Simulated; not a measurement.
**CaCl2: strain energy, fitted**

CaCl2, Pnnm, a = 6.251 Å, b = 6.490 Å, c = 4.153 Å. The program: r2SCAN, PAW, 500 eV, Γ-centred 4×4×6 mesh on 6 atoms, Gaussian smearing 0.02 eV; no spin polarisation. Series: uniaxial strain along c, with a, b and atoms relaxed; x is the strain in per cent. y is the free energy over the unstrained cell, V0 = 28.079 Å³/atom.

| x (%) | y (meV/atom) |
| --- | --- |
| -3.0 | ? |
| -2.0 | 1.57 |
| -1.0 | 0.41 |
| 0.0 | 0.00 |
| 1.0 | 0.32 |
| 2.0 | 1.34 |
| 3.0 | 3.03 |

**Question.** Fit y = c2 x² + c3 x³ to the other rows, turn c2 into a modulus, and predict the missing energy.

**Answer.** Least squares on the rows shown. y = 0.3684 x² − 0.01123 x³. In eV per unit strain² c2 is 3.684; this is Young's modulus along the axis (E = ½ Y V0 ε²): 2 × 3.684 × 160.2 / (28.079) = 42 GPa. With a term in x⁴ added, the coefficient of x² becomes 0.3523, 4 % less, which shows how far this figure hangs on the form. At x = -3.0 the fit asked for gives 3.62 meV/atom. The run gave 3.53 meV/atom, so the fit is 0.09 meV/atom too high, a small miss on the scale of the series.

Time and hardware: 14 of the runs behind this (inputs of 6 atoms) took 23 s to 2.8 min of wall time each (median 92 s), on one thread of Arm Neoverse V2. For example: r2SCAN single point, 23 s; r2SCAN cell relaxation (6 runs), 1.9 to 2.8 min each. This isn't a like-for-like benchmark. The hosts were shared, and the program was a development build.
